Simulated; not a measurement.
## Debugging a calculation of NbAs₂

Someone meant to compute NbAs₂ with PBEsol, plane waves and PAW and wrote this input.

```yaml
crystal:
  lattice:
    - [4.684, -1.698, 0.0]
    - [4.684, 1.698, 0.0]
    - [-3.83093, 0.0, 6.79326]
  atoms:
    - { symbol: Nb, position: [0.1574, 0.1574, 0.1965] }
    - { symbol: Nb, position: [0.8426, 0.8426, 0.8035] }
    - { symbol: As, position: [0.4059, 0.4059, 0.1084] }
    - { symbol: As, position: [0.5941, 0.5941, 0.8916] }
    - { symbol: As, position: [0.86, 0.86, 0.472] }
    - { symbol: As, position: [0.14, 0.14, 0.528] }
basis:
  ecutwfc: 110
kpoints:
  mp_grid: { grid: [12, 12, 6] }
hamiltonian:
  xc: pbesol
scf:
  occupations: { method: gaussian, width: 0.1 }
  max_iter: 94
output:
  forces: true
  stress: true
  eigenvalues: true
```

Command:

```bash
dft run input.yaml --threads 1 --pin off --max-ram 2560MiB --backend cpu --events-out ev --progress --plain --runs-dir out
```

From the log (HF is the Harris–Foulkes energy, dr2 the density residual in eV):

```text
Warning: basis.ecutwfc = 110 eV is below the records' recommended 420 eV, and the density's cutoff is lower with it unless basis.ecutrho_ratio is high enough to keep the records' density cutoff: compare with a run at a higher cutoff
Pseudopotential: Nb, paw, valence charge 13, recommended cutoff 420 eV (normal)
Pseudopotential: As, paw, valence charge 15, recommended cutoff 420 eV (normal)
Crystal: 6 atoms, lattice volume = 108.059 Å³
Basis set: ecut = 110 eV, 277 PW (Γ), exchange–correlation on 36×36×54 points (8 copies of the dense FFT grid, shifted against one another)
Bands: 52, of which v1, the nominal top of the filled ones, is band 43 counted from 1 (42 counted from 0)
Symmetry: 4 space group operations
Space group: C2/m (ITA 12), of the structure as read, at distance tolerance 4.8e-5 Å
k-points: 242 of 864
PAW frozen core: Nb, regenerated for the run's functional, and the local potential with it (the file was generated under x = pbe(κ = 0.804, μ = 0.2195), c = pbe(β = 0.0667))
PAW frozen core: As, regenerated for the run's functional, and the local potential with it (the file was generated under x = pbe(κ = 0.804, μ = 0.2195), c = pbe(β = 0.0667))
Initial density: superposition of atomic densities, corrected by the library's trained network
SCF iter   1: HF=-27946.917678 eV  Δρ=3.24e-1  dr2=7.76e1
SCF iter   2: HF=-27848.982930 eV  Δρ=1.87e-1  dr2=3.24e1
SCF iter   3: HF=-27820.302517 eV  Δρ=3.41e-2  dr2=1.15e0
SCF iter   4: HF=-27819.842868 eV  Δρ=9.28e-3  dr2=8.91e-2
   ...
SCF iter   8: HF=-27819.825735 eV  Δρ=8.34e-5  dr2=2.18e-5
SCF iter   9: HF=-27819.824677 eV  Δρ=2.15e-5  dr2=7.06e-7
SCF iter  10: F=-27819.824677 eV  HF=-27819.824677 eV  Δρ=4.62e-6  dr2=4.51e-8
SCF 1 converged in 10 iterations: F = -27819.824677 eV  dr2 = 4.51e-8
SCF converged after 10 iterations
Free energy (F): -27819.824677 eV
E sigma→0 (E₀):  -27819.824076 eV
Entropy (-TS):   -0.001202 eV (-0.200 meV/atom)
Fermi energy:    13.902685 eV
--- Forces (eV/Å), atoms counted from 1 ---
  atom   1  Nb    -0.50689268     0.00000000    -0.00363259
  atom   2  Nb     0.50689268     0.00000000     0.00363259
  atom   3  As     3.21680489     0.00000000     0.81781136
  atom   4  As    -3.21680489     0.00000000    -0.81781136
  atom   5  As    -5.33281045     0.00000000     1.48673993
  atom   6  As     5.33281045     0.00000000    -1.48673993
--- Stress (GPa, compression-positive) ---
       11.324919       0.000000      -6.516924
        0.000000     -37.472842       0.000000
       -6.516922       0.000000     -38.041044
  P = ⅓ Tr σ = -21.3963 GPa (-213.963 kbar)
```

**Question.** Which fault does the input hold?
A. A total moment locked at a wrong value
B. A charge on a gapped cell under fixed occupations
C. A cutoff far under the potentials' need
D. Two atoms' positions swapped
E. A smearing that washes the moments out

**Answer.** C. The plane waves can't represent the pseudo-wavefunctions. The cure is the recommended cutoff.

Mended input, as a difference (which also takes the iteration limit of the reference run):

```diff
 basis:
-  ecutwfc: 110
+  ecutwfc: 420
 scf:
-  max_iter: 94
```

With the mended input the run converges and gives a pressure of -2.37 GPa, no gap. The faulty run's energy lay 71.12 eV per atom higher.

The mended run took 39 s on 1 thread of Intel(R) Xeon(R) 6975P-C (Granite Rapids), with other jobs on the host, peak memory 1.1 GiB.